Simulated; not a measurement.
input.yaml

```yaml
crystal:
  lattice:
    - [2.88420048, 0.0, 0.0]
    - [0.0, 2.88420048, 0.0]
    - [0.0, 0.0, 2.88420048]
  atoms:
    - { symbol: Ga, position: [0.0, 0.0, 0.0] }
    - { symbol: Ir, position: [0.5, 0.5, 0.5] }
basis:
  ecutwfc: 420
kpoints:
  mp_grid: { grid: [14, 14, 14] }
hamiltonian:
  xc: pbe
scf:
  occupations: { method: gaussian, width: 0.1 }
output:
  forces: true
  stress: true
  eigenvalues: true
```

It can be run as
```bash
dft run input.yaml --threads 1 --pin off --backend cpu --events-out ev --progress --plain --runs-dir out  # memory cap (--max-ram) not shown
```

Method: DFT PBE, scalar-relativistic, plane waves, PAW.

From the run's log, abridged (iterations and final results):

```
SCF iter   1: F=—  HF=-15718.360903 eV  |F-HF|=—  |Δ(HF+E_count)|=         —  Δρ=4.52e-3  dr2=2.39e-3  ethr=1.77e-3  ⟨swp⟩=4.8  Hψ=9239  notcnv=0
SCF iter   2: F=—  HF=-15718.360505 eV  |F-HF|=—  |Δ(HF+E_count)|=   3.97e-4  Δρ=2.58e-3  dr2=8.85e-4  ethr=7.98e-6  ⟨swp⟩=2.0  Hψ=3756  notcnv=0
SCF iter   3: F=—  HF=-15718.360197 eV  |F-HF|=—  |Δ(HF+E_count)|=   3.09e-4  Δρ=2.61e-4  dr2=8.34e-6  ethr=2.95e-6  ⟨swp⟩=2.1  Hψ=2897  notcnv=0
SCF iter   4: F=—  HF=-15718.360139 eV  |F-HF|=—  |Δ(HF+E_count)|=   5.77e-5  Δρ=1.47e-4  dr2=2.50e-6  ethr=2.78e-8  ⟨swp⟩=2.0  Hψ=3634  notcnv=0
SCF iter   5: F=—  HF=-15718.360138 eV  |F-HF|=—  |Δ(HF+E_count)|=   1.29e-6  Δρ=5.39e-5  dr2=3.09e-7  ethr=8.32e-9  ⟨swp⟩=2.1  Hψ=3043  notcnv=0
SCF iter   6: F=-15718.360138 eV  HF=-15718.360138 eV  |F-HF|=1.10e-8  |Δ(HF+E_count)|=   1.23e-7  Δρ=1.20e-5  dr2=1.71e-8  ethr=3.33e-10  ⟨swp⟩=4.7  Hψ=9021  notcnv=0
SCF 1 converged in 6 iterations: F = -15718.360138 eV  dr2 = 1.71e-8
SCF converged after 6 iterations
Free energy (F): -15718.360138 eV
Harris-Foulkes:  -15718.360138 eV  (|F-HF|=1.10e-8)
Internal energy: -15718.358001 eV  (E = F + TS)
E sigma→0 (E₀):  -15718.359070 eV
Entropy (-TS):   -0.002136 eV (-1.068 meV/atom)
Fermi energy:    24.676029 eV
--- Per-component energies (eV) ---
  E_band       = 28.051661
  E_kinetic    = 753.591863
  E_local      = -2358.677595  (includes V_loc(G=0)·N_el)
  E_nonlocal   = 500.199059
  E_hartree    = 1072.440150
  E_xc         = -342.561501
  E_vxc        = -365.604142  (∫ρ·V_xc dr)
  E_paw        = -11214.628612  (= ΣΔE_a)
  E_vpaw       = -646.332347  (= ΣTr[D̂ρ^β])
  E_aug_tail   = -0.000041  (compensation charges beyond the density's cutoff)
  E_ewald      = -4128.721323
  E_smearing   = -0.002136  (= −TS)
--- Forces (eV/Å), atoms counted from 1 ---
  atom   1  Ga     0.00000000     0.00000000     0.00000000
  atom   2  Ir     0.00000000     0.00000000     0.00000000
--- Stress (GPa, compression-positive) ---
       58.163867       0.000000       0.000000
        0.000000      58.163867       0.000000
        0.000000       0.000000      58.163867
  P = ⅓ Tr σ = 58.1639 GPa (581.639 kbar)
--- Band table (eV; the first three rows and the last of 120) ---
  k-point 0: bands = ["-68.3367", "-25.2433", "-25.2433", "-25.2433", "8.3791", "8.3791", "8.7758", "8.7758", "8.7758", "10.1256", "18.3342", "18.3342", "22.8644", "22.8644", "22.8644", "28.4812", "28.4812", "28.4812", "35.8931"]
  k-point 1: bands = ["-68.3362", "-25.2559", "-25.2423", "-25.2423", "8.3852", "8.3975", "8.7728", "8.7728", "8.7783", "10.2423", "18.3479", "18.3724", "22.6466", "22.6466", "22.8655", "27.9289", "28.8076", "28.8076", "36.2864"]
  k-point 2: bands = ["-68.3349", "-25.2910", "-25.2395", "-25.2395", "8.4023", "8.4486", "8.7645", "8.7645", "8.7854", "10.5877", "18.3869", "18.4463", "22.1251", "22.1251", "22.8685", "26.7477", "29.6563", "29.6563", "36.4099"]
  k-point 119: bands = ["-68.3070", "-25.4369", "-25.4369", "-25.4369", "8.5770", "8.5770", "8.5770", "9.0070", "9.0070", "16.5329", "16.5329", "16.5329", "23.0577", "24.5728", "24.5728", "28.2159", "28.2159", "28.2159", "32.2058"]
```

Self-consistency was reached.

Spin–orbit coupling is left out, which can shift energies with elements as heavy as these.

Time and hardware: the PBE single point behind this (2 atoms in its input) took 2.1 s (wall time) on one thread (processor not recorded). The program was a development build.
